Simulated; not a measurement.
BF3 in its lowest state found on the top face of a (001) slab of Ru (P6_3/mmc (No. 194)), 4 planes, outer planes Ru (top) and Ru (bottom); 1 a cell of 25.21 Å², its atoms last:

```yaml
crystal:
  lattice:
    - [5.39519, 0.00000, 0.00000]
    - [-2.69759, 4.67237, 0.00000]
    - [0.00000, 0.00000, 26.37873]
  atoms:
    - { symbol: Ru, position: [0.33333, 0.16667, 0.30327] }
    - { symbol: Ru, position: [0.33333, 0.66667, 0.30327] }
    - { symbol: Ru, position: [0.83333, 0.16667, 0.30327] }
    - { symbol: Ru, position: [0.83333, 0.66667, 0.30327] }
    - { symbol: Ru, position: [0.16667, 0.33333, 0.38413] }
    - { symbol: Ru, position: [0.16667, 0.83333, 0.38413] }
    - { symbol: Ru, position: [0.66667, 0.33333, 0.38413] }
    - { symbol: Ru, position: [0.66667, 0.83333, 0.38413] }
    - { symbol: Ru, position: [0.33351, 0.16668, 0.46543] }
    - { symbol: Ru, position: [0.33333, 0.66662, 0.46572] }
    - { symbol: Ru, position: [0.83345, 0.16694, 0.46543] }
    - { symbol: Ru, position: [0.83312, 0.66647, 0.46544] }
    - { symbol: Ru, position: [0.16713, 0.33372, 0.54385] }
    - { symbol: Ru, position: [0.16649, 0.83286, 0.54383] }
    - { symbol: Ru, position: [0.66674, 0.33337, 0.54383] }
    - { symbol: Ru, position: [0.66646, 0.83348, 0.54383] }
    - { symbol: B, position: [0.33477, 0.66798, 0.66542] }
    - { symbol: F, position: [0.24597, 0.38996, 0.66689] }
    - { symbol: F, position: [0.14578, 0.75690, 0.66670] }
    - { symbol: F, position: [0.61278, 0.85721, 0.66679] }
```

Level of theory: DFT PBE+D3(BJ), scalar-relativistic, plane waves, PAW. Cutoff 420 eV; k points 4×4×1 on the computed 20-atom cell (Γ-centred); Gaussian smearing, width 0.10 eV; no spin polarisation. The cell repeats along c with a dipole correction in the vacuum.

The clean top face has a work function of 4.97 eV. Adsorption changes the slab's dipole along +c by Δp = +0.0236 e·Å a cell (+0.11 D an adsorbate).

Problem. What change of work function does the Helmholtz equation give?

Solution. A sheet of dipoles makes a step in an electron's potential energy of −e·Δp/(ε0·A), and e/ε0 = 180.95 eV·Å for Δp in e·Å: −180.95 × (0.0236)/25.21 = -0.17 eV. This is the change of φ(top) − φ(bottom). If the bottom face is unmoved, φ(top) becomes 4.80 eV.

Problem. How does that compare with the calculation?

Solution. φ(top) changes by -0.18 eV and φ(bottom) by -0.01 eV, so their difference changes by -0.17 eV. The bottom face hardly moves.

Problem. What does the sign say about the electrons?

Solution. The change of dipole points out of the surface, so the work function falls. The molecule's own dipole can set this sign. Δp also holds the adsorbate's own dipole and the moves of the surface atoms, so it isn't a charge transfer alone.

Spin polarisation was left out, and a magnetic state may lie lower.

Wall times, where recorded: PBE+D3(BJ) cell relaxation (2 atoms), 14 s on 4 threads; PBE+D3(BJ) single point (3 runs, 4 to 20 atoms), 3.5 to 36 s each on 4 threads; PBE+D3(BJ) relaxation (4 runs, 4 to 20 atoms), 15 s to 30 min each on 4 to 8 threads. They ran on various Arm Neoverse and Intel Xeon processors. Launch command of the longest: `dft run input.yaml --threads 4 --pin off --max-ram 10240MiB --backend cpu --events-out ev --progress --plain --runs-dir out`. Each time covers all that its run computed. The hosts were shared, so the times are rough. The program was a development build.
